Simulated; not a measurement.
## BCl$_{3}$: input, output and frames of a trajectory

The calculation used an electronic-structure code, DFT PBE+D3(BJ), scalar-relativistic, plane waves, PAW. Cutoff 420 eV, shifted (0.5, 0.5, 0.0 steps) 2×2×1 k-points, Fermi–Dirac smearing of 0.069 eV. The mesh is coarse. No spin polarisation.

16 atoms, starting at 1.02 times the perfect crystal's volume (space group P6_3/m, the cell as given, not relaxed at this level); constant energy, velocities drawn at 800 K, fixed cell; 68 steps of 1.5 fs. The run is short and not equilibrated.

The calculation finished and met its thresholds.

Time: 2.3 min on 4 threads of Arm Neoverse N1, with other jobs on the host, peak memory 0.65 GiB.

Command:
```bash
dft run input.yaml --threads 4 --pin off --max-ram 5120MiB --backend cpu --events-out ev --progress --plain --runs-dir out
```

Input:
```yaml
crystal:
  lattice:
    - [-6.1202641323, 0.0, 0.0]
    - [0.0, 0.0, -6.5933787476]
    - [1.0e-10, -10.6006084328, 0.0]
  atoms:
    - { symbol: B, position: [0.5, 0.75, 0.1666666667] }
    - { symbol: B, position: [0.0, 0.75, 0.6666666667] }
    - { symbol: B, position: [1.0, 0.25, 0.3333333333] }
    - { symbol: B, position: [0.5, 0.25, 0.8333333333] }
    - { symbol: Cl, position: [0.64265, 0.75, 0.31185] }
    - { symbol: Cl, position: [0.14265, 0.75, 0.81185] }
    - { symbol: Cl, position: [0.85355, 0.25, 0.47725] }
    - { symbol: Cl, position: [0.35355, 0.25, 0.97725] }
    - { symbol: Cl, position: [0.2109, 0.75, 0.1654] }
    - { symbol: Cl, position: [0.7109, 0.75, 0.6654] }
    - { symbol: Cl, position: [0.85735, 0.25, 0.18815] }
    - { symbol: Cl, position: [0.35735, 0.25, 0.68815] }
    - { symbol: Cl, position: [0.64645, 0.75, 0.02275] }
    - { symbol: Cl, position: [0.14645, 0.75, 0.52275] }
    - { symbol: Cl, position: [0.2891, 0.25, 0.3346] }
    - { symbol: Cl, position: [0.7891, 0.25, 0.8346] }
basis:
  ecutwfc: 420
kpoints:
  mp_grid: { grid: [2, 2, 1], shift: [0.5, 0.5, 0.0] }
hamiltonian:
  xc: pbe
  dispersion: d3bj
scf:
  occupations: { method: fermi_dirac, width: 0.0689 }
  lower_state_search: "off"
  convergence: { dr2_threshold: 1.0e-07 }
output:
  forces: true
  stress: true
md:
  timestep: 1.5
  n_steps: 68
  ensemble: nve
  temperature: 800.0
  initial_velocities: maxwell_boltzmann
  seed: 5840
```

Output (its end):
```
...
SCF converged after 6 iterations
Free energy (F): -13593.670503 eV
Harris-Foulkes:  -13593.670503 eV  (|F-HF|=3.14e-9)
Internal energy: -13593.670503 eV  (E = F + TS)
E sigma→0 (E₀):  -13593.670503 eV
Fermi energy:    1.928572 eV
--- Per-component energies (eV) ---
  E_band       = -541.369584
  E_kinetic    = 2119.725344
  E_local      = -4208.670536  (includes V_loc(G=0)·N_el)
  E_nonlocal   = 391.869262
  E_hartree    = 1367.408888
  E_xc         = -1406.576703
  E_vxc        = -1606.352851  (∫ρ·V_xc dr)
  E_paw        = -8225.716582  (= ΣΔE_a)
  E_vpaw       = 27.240148  (= ΣTr[D̂ρ^β])
  E_aug_tail   = 0.001073  (compensation charges beyond the density's cutoff)
  E_ewald      = -3629.610622
  E_disp       = -2.100627  (pairwise vdW)
  E_smearing   = -0.000000  (= −TS)
  E_closure    = 0.000000  (closes the sum)
  Σ components = -13593.670503   (vs F -13593.670503, Δ=0.00e0)
--- Forces (eV/Å), atoms counted from 1 ---
  atom   1  B      1.71174498    -2.51662428     1.04337640
  atom   2  B     -4.51354479     0.15528489     0.06015628
  atom   3  B     -0.43276713     1.06273880    -0.10384094
  atom   4  B     -2.30893490     1.00191109     0.41435511
  atom   5  Cl    -0.49613569     0.25532050    -0.24794246
  atom   6  Cl     0.59866012     0.25277228    -0.27082331
  atom   7  Cl    -0.00886316    -0.71027674    -0.01097472
  atom   8  Cl     0.90065669    -1.66655621     0.22107752
  atom   9  Cl     0.17974122     0.30638437    -0.31959488
  atom  10  Cl     3.10001804     0.41055011    -0.15042380
  atom  11  Cl     0.28291385     0.22713743    -0.14971652
  atom  12  Cl    -0.23480399     0.22012201    -0.05912451
  atom  13  Cl    -1.39217983     1.67473221     0.01869966
  atom  14  Cl     0.81921310    -0.42229762    -0.06773016
  atom  15  Cl     0.11194550    -0.71160972    -0.24696286
  atom  16  Cl     1.68229250     0.46040307    -0.13052773
  max |Σ_I F_I| component: 4.35e-5 eV/Å
--- Stress (GPa, compression-positive) ---
        2.114018      -0.489853      -0.110817
       -0.489853       2.264035       0.185857
       -0.110816       0.185858       0.660221
  P = ⅓ Tr σ = 1.6794 GPa (16.794 kbar)
--- MD trajectory: 68 steps, t = 0.0 → 102.0 fs ---
  final state: T = 213.2 K   F+E_penalty+E_count = -13593.67050300 eV   E_kin = 0.413370 eV
  conserved energy: peak-to-peak 9.906e-3 eV (6.191e-4 eV/atom) over 102.0 fs
```

Frames along the run (Å, eV/Å; dE is the potential energy from the first frame):

```xyz
16
Lattice="-6.120 0.000 0.000 0.000 0.000 -6.593 0.000 -10.601 0.000" Properties=species:S:1:pos:R:3:forces:R:3 pbc="T T T" time_fs=0.00 dE_eV=0.0000 T_K=800
B    -3.060   -1.767   -4.945   -0.008   -0.001    0.000
B     0.000   -7.067   -4.945   -0.008   -0.001    0.000
B    -6.120   -3.534   -1.648    0.008    0.001    0.000
B    -3.060   -8.834   -1.648    0.008    0.001    0.000
Cl   -3.933   -3.306   -4.945    0.351    0.542    0.000
Cl   -0.873   -8.606   -4.945    0.351    0.542    0.000
Cl   -5.224   -5.059   -1.648   -0.293    0.574    0.000
Cl   -2.164  -10.359   -1.648   -0.293    0.574    0.000
Cl   -1.291   -1.753   -4.945   -0.637    0.033    0.000
Cl   -4.351   -7.054   -4.945   -0.637    0.033    0.000
Cl   -5.247   -1.995   -1.648   -0.351   -0.542    0.000
Cl   -2.187   -7.295   -1.648   -0.351   -0.542    0.000
Cl   -3.956   -0.241   -4.945    0.293   -0.574    0.000
Cl   -0.896   -5.541   -4.945    0.293   -0.574    0.000
Cl   -1.769   -3.547   -1.648    0.637   -0.033    0.000
Cl   -4.830   -8.847   -1.648    0.637   -0.033    0.000
16
Lattice="-6.120 0.000 0.000 0.000 0.000 -6.593 0.000 -10.601 0.000" Properties=species:S:1:pos:R:3:forces:R:3 pbc="T T T" time_fs=7.50 dE_eV=0.6204 T_K=484
B    -3.014   -1.833   -5.107   -0.849    2.005    1.065
B    -0.112   -7.026   -4.937    2.867   -2.805    0.092
B    -6.130   -3.495   -1.628    0.437   -0.338   -0.023
B    -3.130   -8.784   -1.708    2.573   -0.913    0.387
Cl   -3.919   -3.280   -4.965   -0.041   -0.611   -0.272
Cl   -0.833   -8.634   -4.907   -0.059    0.561   -0.051
Cl   -5.254   -5.060   -1.638   -0.329    0.888    0.005
Cl   -2.132  -10.381   -1.634   -0.960    1.719   -0.183
Cl   -1.296   -1.712   -4.965    0.209   -0.184   -0.297
Cl   -4.359   -7.074   -4.928   -1.572    0.279   -0.040
Cl   -5.217   -1.976   -1.625   -0.533   -0.694   -0.023
Cl   -2.225   -7.251   -1.673   -0.443   -0.761   -0.102
Cl   -3.959   -0.251   -4.934    0.695   -1.239   -0.444
Cl   -0.913   -5.594   -4.943   -1.254    2.006   -0.030
Cl   -1.766   -3.546   -1.633    0.430    0.143   -0.012
Cl   -4.804   -8.865   -1.656   -1.169   -0.056   -0.071
16
Lattice="-6.120 0.000 0.000 0.000 0.000 -6.593 0.000 -10.601 0.000" Properties=species:S:1:pos:R:3:forces:R:3 pbc="T T T" time_fs=15.00 dE_eV=0.5261 T_K=531
B    -3.007   -1.809   -5.217   -0.849    1.495    1.718
B    -0.097   -7.098   -4.924    2.104   -0.257    0.105
B    -6.120   -3.472   -1.609    0.263   -0.431   -0.041
B    -3.089   -8.778   -1.750    1.454   -1.060    0.658
Cl   -3.905   -3.262   -4.990    0.054   -0.602   -0.462
Cl   -0.794   -8.655   -4.869   -0.633   -0.546   -0.051
Cl   -5.289   -5.047   -1.627   -0.067    0.717    0.008
Cl   -2.114  -10.377   -1.622   -0.835    1.782   -0.307
Cl   -1.300   -1.673   -4.989    0.378   -0.237   -0.478
Cl   -4.389   -7.090   -4.913   -1.017    0.283   -0.070
Cl   -5.194   -1.968   -1.602   -0.534   -0.595   -0.047
Cl   -2.268   -7.219   -1.699   -0.147   -0.673   -0.153
Cl   -3.952   -0.277   -4.929    0.436   -0.706   -0.675
Cl   -0.945   -5.623   -4.941   -0.471    0.588   -0.042
Cl   -1.756   -3.543   -1.619    0.337    0.305   -0.019
Cl   -4.793   -8.883   -1.665   -0.472   -0.063   -0.143
16
Lattice="-6.120 0.000 0.000 0.000 0.000 -6.593 0.000 -10.601 0.000" Properties=species:S:1:pos:R:3:forces:R:3 pbc="T T T" time_fs=24.00 dE_eV=0.6276 T_K=478
B    -3.044   -1.703   -5.238    0.767   -1.776    1.471
B     0.034   -7.193   -4.903   -2.505    1.929    0.035
B    -6.095   -3.469   -1.589   -0.416    0.071   -0.046
B    -2.960   -8.831   -1.756   -1.548    0.442    0.600
Cl   -3.887   -3.251   -5.028    0.355    0.091   -0.527
Cl   -0.760   -8.691   -4.825   -0.745   -1.005   -0.043
Cl   -5.331   -5.020   -1.614    0.572   -0.187   -0.003
Cl   -2.108  -10.338   -1.615    0.225    0.397   -0.219
Cl   -1.298   -1.630   -5.028   -0.038   -0.175   -0.522
Cl   -4.439   -7.104   -4.895    2.421    0.406   -0.077
Cl   -5.177   -1.970   -1.575   -0.403   -0.338   -0.078
Cl   -2.323   -7.193   -1.734    0.256   -0.741   -0.120
Cl   -3.937   -0.319   -4.936   -1.080    1.779   -0.251
Cl   -0.992   -5.647   -4.940    0.824   -1.239   -0.008
Cl   -1.738   -3.533   -1.601    0.228    0.453   -0.028
Cl   -4.786   -8.907   -1.678    1.086   -0.106   -0.183
16
Lattice="-6.120 0.000 0.000 0.000 0.000 -6.593 0.000 -10.601 0.000" Properties=species:S:1:pos:R:3:forces:R:3 pbc="T T T" time_fs=31.50 dE_eV=0.6433 T_K=472
B    -3.042   -1.692   -5.175    1.159   -2.134    0.773
B     0.033   -7.180   -4.883   -3.091    0.770    0.048
B    -6.093   -3.465   -1.574   -0.443    0.482   -0.044
B    -2.924   -8.855   -1.730   -2.564    1.919    0.197
Cl   -3.866   -3.242   -5.069    0.247   -0.187   -0.267
Cl   -0.744   -8.737   -4.789   -0.340   -0.112   -0.087
Cl   -5.357   -4.999   -1.603    0.974   -0.878   -0.016
Cl   -2.100  -10.299   -1.612    1.154   -1.064   -0.022
Cl   -1.295   -1.598   -5.068    0.114   -0.209   -0.288
Cl   -4.447   -7.109   -4.881    2.653    0.479   -0.089
Cl   -5.170   -1.977   -1.555   -0.289   -0.113   -0.099
Cl   -2.365   -7.185   -1.764    0.450   -0.700   -0.007
Cl   -3.940   -0.329   -4.946   -1.513    2.419   -0.001
Cl   -1.019   -5.685   -4.939    0.770   -1.013    0.008
Cl   -1.719   -3.518   -1.587   -0.269    0.506   -0.043
Cl   -4.765   -8.928   -1.693    0.988   -0.163   -0.063
16
Lattice="-6.120 0.000 0.000 0.000 0.000 -6.593 0.000 -10.601 0.000" Properties=species:S:1:pos:R:3:forces:R:3 pbc="T T T" time_fs=39.00 dE_eV=0.2869 T_K=653
B    -2.992   -1.769   -5.073   -0.501    1.346    0.161
B    -0.098   -7.134   -4.860    1.634   -1.797    0.103
B    -6.110   -3.441   -1.562    0.243   -0.004   -0.053
B    -3.004   -8.801   -1.693   -0.406   -0.188   -0.053
Cl   -3.842   -3.238   -5.114   -0.190   -1.284    0.051
Cl   -0.733   -8.785   -4.755   -0.267    0.652   -0.110
Cl   -5.369   -4.990   -1.592    0.870   -0.714   -0.015
Cl   -2.076  -10.272   -1.609    0.374    0.189    0.002
Cl   -1.291   -1.570   -5.113    0.752   -0.314    0.038
Cl   -4.420   -7.107   -4.869   -0.751    0.433   -0.082
Cl   -5.167   -1.986   -1.535   -0.116    0.212   -0.107
Cl   -2.400   -7.185   -1.795    0.651    0.161    0.104
Cl   -3.964   -0.305   -4.957   -0.023    0.107    0.002
Cl   -1.036   -5.737   -4.939   -0.635    0.883   -0.061
Cl   -1.704   -3.495   -1.574   -1.024    0.491   -0.065
Cl   -4.730   -8.952   -1.708   -0.611   -0.174    0.086
16
Lattice="-6.120 0.000 0.000 0.000 0.000 -6.593 0.000 -10.601 0.000" Properties=species:S:1:pos:R:3:forces:R:3 pbc="T T T" time_fs=46.50 dE_eV=0.7581 T_K=413
B    -2.962   -1.793   -4.964   -1.067    2.058   -0.716
B    -0.163   -7.169   -4.832    2.958   -1.968    0.040
B    -6.117   -3.418   -1.552    0.411   -0.743   -0.059
B    -3.096   -8.750   -1.658    2.996   -1.182   -0.219
Cl   -3.821   -3.250   -5.158   -0.040   -1.021    0.335
Cl   -0.727   -8.824   -4.722   -0.343    0.572   -0.080
Cl   -5.368   -4.992   -1.582    0.576   -0.263   -0.013
Cl   -2.047  -10.242   -1.607   -0.309    0.964    0.091
Cl   -1.275   -1.546   -5.158    0.546   -0.353    0.349
Cl   -4.400   -7.098   -4.858   -1.670    0.296   -0.050
Cl   -5.166   -1.992   -1.517    0.123    0.562   -0.115
Cl   -2.425   -7.184   -1.824    0.658    0.659    0.189
Cl   -3.989   -0.278   -4.967    0.615   -0.854    0.322
Cl   -1.062   -5.777   -4.939   -0.975    1.310   -0.089
Cl   -1.704   -3.464   -1.561   -1.139    0.419   -0.091
Cl   -4.707   -8.979   -1.722   -3.340   -0.456    0.105
16
Lattice="-6.120 0.000 0.000 0.000 0.000 -6.593 0.000 -10.601 0.000" Properties=species:S:1:pos:R:3:forces:R:3 pbc="T T T" time_fs=55.50 dE_eV=0.4774 T_K=555
B    -2.989   -1.705   -4.885   -0.245   -0.242   -1.803
B    -0.068   -7.302   -4.800    0.593    1.960   -0.315
B    -6.105   -3.434   -1.545   -0.245   -0.406   -0.023
B    -3.046   -8.761   -1.632    0.371   -0.638   -0.569
Cl   -3.794   -3.282   -5.203    0.635    0.758    0.840
Cl   -0.726   -8.862   -4.684   -0.430   -0.481   -0.008
Cl   -5.355   -5.000   -1.570    0.393   -0.198   -0.028
Cl   -2.016  -10.190   -1.602    0.089    0.277    0.217
Cl   -1.249   -1.524   -5.203   -0.706   -0.292    0.759
Cl   -4.408   -7.082   -4.846   -0.987   -0.012   -0.023
Cl   -5.163   -1.988   -1.499    0.043    0.334   -0.155
Cl   -2.443   -7.170   -1.855    0.505    0.473    0.284
Cl   -4.008   -0.261   -4.973    0.377   -0.427    0.550
Cl   -1.107   -5.806   -4.940    0.800   -1.220    0.130
Cl   -1.726   -3.419   -1.548   -0.232    0.228   -0.132
Cl   -4.737   -9.019   -1.736   -0.960   -0.115    0.276
16
Lattice="-6.120 0.000 0.000 0.000 0.000 -6.593 0.000 -10.601 0.000" Properties=species:S:1:pos:R:3:forces:R:3 pbc="T T T" time_fs=63.00 dE_eV=0.8219 T_K=380
B    -3.027   -1.636   -4.912    1.002   -1.929   -1.811
B     0.044   -7.335   -4.787   -2.954    1.174   -0.207
B    -6.105   -3.470   -1.539   -0.462    0.595    0.034
B    -2.970   -8.799   -1.640   -2.411    1.377   -0.747
Cl   -3.762   -3.299   -5.227    0.639    1.407    0.910
Cl   -0.732   -8.899   -4.652    0.271    0.426   -0.119
Cl   -5.338   -5.010   -1.560    0.273   -0.309   -0.043
Cl   -1.989  -10.142   -1.594    1.155   -1.324    0.285
Cl   -1.237   -1.510   -5.229   -1.326   -0.164    0.820
Cl   -4.430   -7.068   -4.837    1.365    0.183   -0.077
Cl   -5.159   -1.980   -1.485   -0.304   -0.312   -0.208
Cl   -2.449   -7.151   -1.877    0.236   -0.200    0.358
Cl   -4.018   -0.254   -4.969   -0.276    0.449    0.465
Cl   -1.134   -5.846   -4.939    1.308   -1.496    0.152
Cl   -1.748   -3.377   -1.540    0.439   -0.030   -0.173
Cl   -4.783   -9.055   -1.744    1.044    0.153    0.362
16
Lattice="-6.120 0.000 0.000 0.000 0.000 -6.593 0.000 -10.601 0.000" Properties=species:S:1:pos:R:3:forces:R:3 pbc="T T T" time_fs=70.50 dE_eV=0.4797 T_K=554
B    -3.021   -1.652   -5.027    0.615   -0.868   -0.921
B     0.025   -7.309   -4.785   -2.616   -0.004   -0.060
B    -6.124   -3.480   -1.533   -0.021    0.678    0.055
B    -3.001   -8.782   -1.684   -1.812    0.586   -0.443
Cl   -3.720   -3.296   -5.238    0.327    0.957    0.584
Cl   -0.734   -8.929   -4.623    0.593    1.085   -0.225
Cl   -5.316   -5.024   -1.551   -0.146    0.164   -0.043
Cl   -1.946  -10.111   -1.582    0.406   -0.570    0.195
Cl   -1.244   -1.500   -5.243   -1.030   -0.136    0.526
Cl   -4.435   -7.052   -4.828    1.067    0.113   -0.083
Cl   -5.160   -1.976   -1.475   -0.497   -0.668   -0.235
Cl   -2.451   -7.134   -1.892   -0.020   -0.324    0.297
Cl   -4.030   -0.242   -4.958    0.132   -0.213    0.237
Cl   -1.141   -5.908   -4.936    0.944   -0.866    0.069
Cl   -1.765   -3.336   -1.534    0.610   -0.258   -0.210
Cl   -4.814   -9.089   -1.746    1.450    0.322    0.257
16
Lattice="-6.120 0.000 0.000 0.000 0.000 -6.593 0.000 -10.601 0.000" Properties=species:S:1:pos:R:3:forces:R:3 pbc="T T T" time_fs=78.00 dE_eV=0.4731 T_K=558
B    -2.988   -1.706   -5.185   -0.484    1.448    0.481
B    -0.107   -7.286   -4.786    1.864   -1.845    0.174
B    -6.145   -3.459   -1.523    0.495   -0.060    0.026
B    -3.115   -8.738   -1.749    0.825   -0.851    0.168
Cl   -3.674   -3.279   -5.241   -0.295   -0.418    0.140
Cl   -0.728   -8.944   -4.596    0.323    0.972   -0.243
Cl   -5.297   -5.035   -1.543   -0.645    0.851   -0.028
Cl   -1.898  -10.088   -1.568   -1.103    0.840   -0.089
Cl   -1.266   -1.491   -5.249    0.041   -0.059    0.108
Cl   -4.426   -7.034   -4.821   -1.222   -0.196   -0.064
Cl   -5.168   -1.981   -1.469   -0.380   -0.501   -0.222
Cl   -2.454   -7.122   -1.904   -0.344   -0.304    0.188
Cl   -4.041   -0.234   -4.944    0.801   -1.231   -0.262
Cl   -1.137   -5.981   -4.933   -0.988    1.421   -0.214
Cl   -1.772   -3.299   -1.531    0.481   -0.396   -0.244
Cl   -4.825   -9.118   -1.744    0.633    0.330    0.080
16
Lattice="-6.120 0.000 0.000 0.000 0.000 -6.593 0.000 -10.601 0.000" Properties=species:S:1:pos:R:3:forces:R:3 pbc="T T T" time_fs=87.00 dE_eV=0.9397 T_K=318
B    -2.980   -1.684   -5.342   -1.020    1.282    1.540
B    -0.152   -7.367   -4.776    2.862    0.047    0.009
B    -6.141   -3.441   -1.511    0.158   -0.806   -0.047
B    -3.190   -8.730   -1.815    2.721   -0.438    0.642
Cl   -3.625   -3.266   -5.240   -0.556   -0.686   -0.157
Cl   -0.716   -8.946   -4.569   -0.251   -0.789   -0.052
Cl   -5.288   -5.032   -1.533   -0.815    1.036   -0.011
Cl   -1.862  -10.046   -1.552   -1.579    0.912   -0.297
Cl   -1.290   -1.481   -5.254    0.969    0.188   -0.194
Cl   -4.437   -7.017   -4.814   -1.495   -0.468   -0.060
Cl   -5.185   -1.997   -1.465    0.117    0.172   -0.181
Cl   -2.464   -7.115   -1.914   -0.692   -0.566    0.068
Cl   -4.038   -0.247   -4.933    0.674   -1.029   -0.687
Cl   -1.151   -6.041   -4.932   -1.148    1.561   -0.275
Cl   -1.772   -3.263   -1.533    0.494   -0.527   -0.266
Cl   -4.827   -9.147   -1.741   -0.438    0.109   -0.031
16
Lattice="-6.120 0.000 0.000 0.000 0.000 -6.593 0.000 -10.601 0.000" Properties=species:S:1:pos:R:3:forces:R:3 pbc="T T T" time_fs=94.50 dE_eV=0.7636 T_K=407
B    -3.021   -1.601   -5.393    0.260   -1.083    1.628
B    -0.041   -7.441   -4.766   -0.097    2.409   -0.249
B    -6.129   -3.464   -1.503   -0.369   -0.247   -0.089
B    -3.121   -8.751   -1.836    0.652   -0.248    0.819
Cl   -3.593   -3.266   -5.243   -0.424    0.195   -0.319
Cl   -0.708   -8.958   -4.548   -0.280   -1.420    0.007
Cl   -5.292   -5.013   -1.526   -0.519    0.370   -0.009
Cl   -1.857   -9.996   -1.544   -0.969    0.185   -0.235
Cl   -1.296   -1.471   -5.262    0.535    0.306   -0.339
Cl   -4.470   -7.010   -4.808   -0.015   -0.391   -0.077
Cl   -5.198   -2.008   -1.466    0.338    0.397   -0.162
Cl   -2.484   -7.117   -1.921   -0.525   -0.278   -0.034
Cl   -4.025   -0.274   -4.934   -0.327    0.336   -0.460
Cl   -1.181   -6.065   -4.937    0.376   -0.233   -0.086
Cl   -1.763   -3.241   -1.539    0.504   -0.655   -0.258
Cl   -4.833   -9.168   -1.739    0.858    0.356   -0.138
16
Lattice="-6.120 0.000 0.000 0.000 0.000 -6.593 0.000 -10.601 0.000" Properties=species:S:1:pos:R:3:forces:R:3 pbc="T T T" time_fs=102.00 dE_eV=1.1464 T_K=213
B    -3.048   -1.569   -5.366    1.712   -2.517    1.043
B     0.054   -7.417   -4.767   -4.514    0.155    0.060
B    -6.133   -3.496   -1.499   -0.433    1.063   -0.104
B    -3.023   -8.779   -1.819   -2.309    1.002    0.414
Cl   -3.568   -3.264   -5.249   -0.496    0.255   -0.248
Cl   -0.703   -8.988   -4.527    0.599    0.253   -0.271
Cl   -5.305   -4.988   -1.518   -0.009   -0.710   -0.011
Cl   -1.866   -9.944   -1.538    0.901   -1.667    0.221
Cl   -1.294   -1.455   -5.274    0.180    0.306   -0.320
Cl   -4.500   -7.007   -4.805    3.100    0.411   -0.150
Cl   -5.205   -2.013   -1.469    0.283    0.227   -0.150
Cl   -2.512   -7.124   -1.929   -0.235    0.220   -0.059
Cl   -4.017   -0.296   -4.942   -1.392    1.675    0.019
Cl   -1.206   -6.091   -4.943    0.819   -0.422   -0.068
Cl   -1.747   -3.229   -1.548    0.112   -0.712   -0.247
Cl   -4.826   -9.185   -1.738    1.682    0.460   -0.131
```